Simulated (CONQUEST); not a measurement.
## AlP in CONQUEST: convergence with k mesh

AlP:

```
P Al
1.0
     3.85444    0.00000    0.00000
     0.00000    3.85444    0.00000
     0.00000    0.00000    5.45100
P Al
2 2
Direct
  0.44310 0.97409 0.76174
  0.94310 0.47409 0.26174
  0.03876 0.99511 0.01419
  0.53876 0.49511 0.51419
```

The cell isn't the ideal one: atoms moved at random.

```yaml
Program: CONQUEST 1.3
Task: convergence study
Functional: PBE
Potentials_or_basis: PseudoDojo NC PBE, DZP, grid cutoff 120 Ha
k_mesh: 1 × 1 × 1
Occupations: fermi-dirac, width 0.05 eV
Spin: no spin polarisation
```

These are the settings of the first run; the series varies k mesh, with any setting tied to it.

Hardware: 1 thread of AMD EPYC 9B14 (Zen 4), on a shared host.

Task: The values tried are 1 × 1 × 1, 2 × 2 × 1, 3 × 3 × 2, 4 × 4 × 3, 5 × 5 × 4, 6 × 6 × 4, 7 × 7 × 5, 9 × 9 × 6, 10 × 10 × 7, loosest first. From which on does the largest force stay within 0.005 eV/Å of the tightest run that finished?

Result: From 6 × 6 × 4 on.

```
     k mesh  energy less the tightest run, at zero smearing (meV/atom)  pressure (GPa)  largest force (eV/Å)  gap on the mesh (eV)  SCF cycles  CPU time (s)  peak memory (GiB)
  1 × 1 × 1                                                    2819.72           23.13                 4.080                 0.180           9            23               0.61
  2 × 2 × 1                                                     389.57           11.80                 4.675                 0.320           7            22               0.61
  3 × 3 × 2                                                      70.63            9.40                 4.610                 0.470           7            23               0.61
  4 × 4 × 3                                                      19.07            8.97                 4.583                 0.375           7            26               0.61
  5 × 5 × 4                                                       5.62            8.84                 4.572                 0.494           7            30               0.61
  6 × 6 × 4                                                       1.82            8.80                 4.567                 0.383           7            36               0.61
  7 × 7 × 5                                                       0.59            8.79                 4.565                 0.498           7            39               0.61
  9 × 9 × 6                                                       0.05            8.78                 4.564                 0.463           7            61               0.61
10 × 10 × 7                                                       0.00            8.78                 4.564                 0.384           7            81               0.61
```

Against the tightest run, the energy stays within 1 meV/atom from 7 × 7 × 5 on; the pressure stays within 0.1 GPa from 5 × 5 × 4 on. Not settled before the last step: the gap on the mesh (to 0.01 eV). Meshes of other sizes hit other points, so gaps and Fermi surfaces needn't settle smoothly. The tightest run that finished is the yardstick and may itself not be fully converged.

Caveat, for the tightest run too: an odd mesh through Γ misses points on the zone boundary, where band edges often lie; the basis of atomic orbitals isn't converged, which shifts pressures, moduli and gaps.
